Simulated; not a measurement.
A run on ScAl that went wrong

The input below was meant for crystalline ScAl, with PBE, plane waves and PAW.

```yaml
crystal:
  lattice:
    - [3.37034897, 0.0, 0.0]
    - [0.0, 3.37034897, 0.0]
    - [0.0, 0.0, 3.37034897]
  atoms:
    - { symbol: Sc, position: [0.5, 0.5, 0.5] }
    - { symbol: Al, position: [0.0, 0.0, 0.0] }
basis:
  ecutwfc: 110
kpoints:
  mp_grid: { grid: [12, 12, 12] }
hamiltonian:
  xc: pbe
scf:
  occupations: { method: gaussian, width: 0.1 }
  max_iter: 52
output:
  forces: true
  stress: true
  eigenvalues: true
```

Command:

```bash
dft run input.yaml --threads 1 --pin off --max-ram 2560MiB --backend cpu --events-out ev --progress --plain --runs-dir out
```

The program printed (HF is the Harris–Foulkes energy, dr2 the density residual in eV):

```text
Pseudopotential: Sc, paw, valence charge 11, recommended cutoff 420 eV (normal)
Pseudopotential: Al, paw, valence charge 3, recommended cutoff 420 eV (normal)
Crystal: 2 atoms, lattice volume = 38.285 Å³
Basis set: ecut = 110 eV, 93 PW (Γ), exchange–correlation on 24×24×24 points (8 copies of the dense FFT grid, shifted against one another)
Bands: 11, of which v1, the nominal top of the filled ones, is band 7 counted from 1 (6 counted from 0)
Symmetry: 48 space group operations
Space group: Pm-3m (ITA 221), of the structure as read, at distance tolerance 3.4e-5 Å
k-points: 84 of 1728
Initial density: superposition of atomic densities, corrected by the library's trained network
SCF iter   1: HF=-2635.277760 eV  Δρ=2.46e-1  dr2=1.60e1
SCF iter   2: HF=-2627.604914 eV  Δρ=1.33e-1  dr2=4.88e0
SCF iter   3: HF=-2624.561071 eV  Δρ=1.15e-2  dr2=1.08e-1
SCF iter   4: HF=-2624.549934 eV  Δρ=3.28e-3  dr2=6.51e-3
SCF iter   5: HF=-2624.548879 eV  Δρ=4.95e-4  dr2=5.51e-5
SCF iter   6: HF=-2624.533022 eV  Δρ=8.20e-5  dr2=2.45e-6
SCF iter   7: F=-2624.533024 eV  HF=-2624.533024 eV  Δρ=1.22e-5  dr2=3.94e-8
SCF 1 converged in 7 iterations: F = -2624.533024 eV  dr2 = 3.94e-8
SCF converged after 7 iterations
Free energy (F): -2624.533024 eV
E sigma→0 (E₀):  -2624.529057 eV
Entropy (-TS):   -0.007934 eV (-3.967 meV/atom)
Fermi energy:    10.631297 eV
--- Forces (eV/Å), atoms counted from 1 ---
  atom   1  Sc     0.00000000     0.00000000    -0.00000000
  atom   2  Al    -0.00000000     0.00000000     0.00000000
--- Stress (GPa, compression-positive) ---
        6.578474      -0.000000       0.000000
       -0.000000       6.578474       0.000000
        0.000000       0.000000       6.578474
  P = ⅓ Tr σ = 6.5785 GPa (65.785 kbar)
```

Task: The run finished without an error. What is wrong all the same?

Result: The fault is a cutoff far under the potentials' need. The plane waves can't represent the pseudo-wavefunctions. The cure is the recommended cutoff.

Fix (which also takes the iteration limit of the reference run):

```diff
 basis:
-  ecutwfc: 110
+  ecutwfc: 420
 scf:
-  max_iter: 52
```

With the mended input the run converges and gives a pressure of 0.59 GPa, no gap. The faulty run's energy lay 24.84 eV per atom higher.

The mended run took 2.8 s on 1 thread of Arm Neoverse V1 (shared host), peak memory 0.32 GiB.